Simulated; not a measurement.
Crystal: NiH.

```
Ni H
1.0
     0.00000    1.83867    1.83867
     1.83867    0.00000    1.83867
     1.83867    1.83867    0.00000
Ni H
1 1
Direct
  0.00000 0.00000 0.00000
  0.50000 0.50000 0.50000
```

The cell comes from a database or a generator and needn't be the stable form of this composition.

Program: an electronic-structure code. Alike in all runs: cell as given. Hardware: 1 thread of Intel(R) Xeon(R) Platinum 8375C CPU @ 2.90GHz (Ice Lake) (shared host).

Q: Order these runs on this cell by their wall time, lowest first.
A. task projected density of states; level r2SCAN+U; potentials or basis NC; spin collinear, ferromagnetic start; U Ni d U = 1 eV; k mesh 12 × 12 × 12; cutoff (eV) 1400; smearing tetrahedron; hubbard projectors atomic; double counting amf; mesh quality not flagged
B. task projected density of states; level HSE03; potentials or basis PseudoDojo stringent (PBE files); spin collinear, random start; k mesh 7 × 7 × 7; cutoff (eV) 1415; smearing gaussian 0.15 eV; mesh quality coarse
C. task density of states; level PBE+D3(BJ)-ATM+U; potentials or basis NC; spin collinear, ferromagnetic start; U Ni d U = 6.2 eV; k mesh 12 × 12 × 12; cutoff (eV) 1400; smearing fermi-dirac 0.01 eV; hubbard projectors atomic; double counting fll (the default); other keys hamiltonian.dispersion = d3bjatm; mesh quality not flagged

A: C (17 s), A (34 s), B (120 s).

Caveats: some runs use coarse meshes; the magnetic or orbital state may not be the lowest; the starting moments weren't kept; the U is typed as a test and isn't derived for this compound (some runs); with tetrahedron occupations forces and stress needn't match the slope of the energy (some runs).
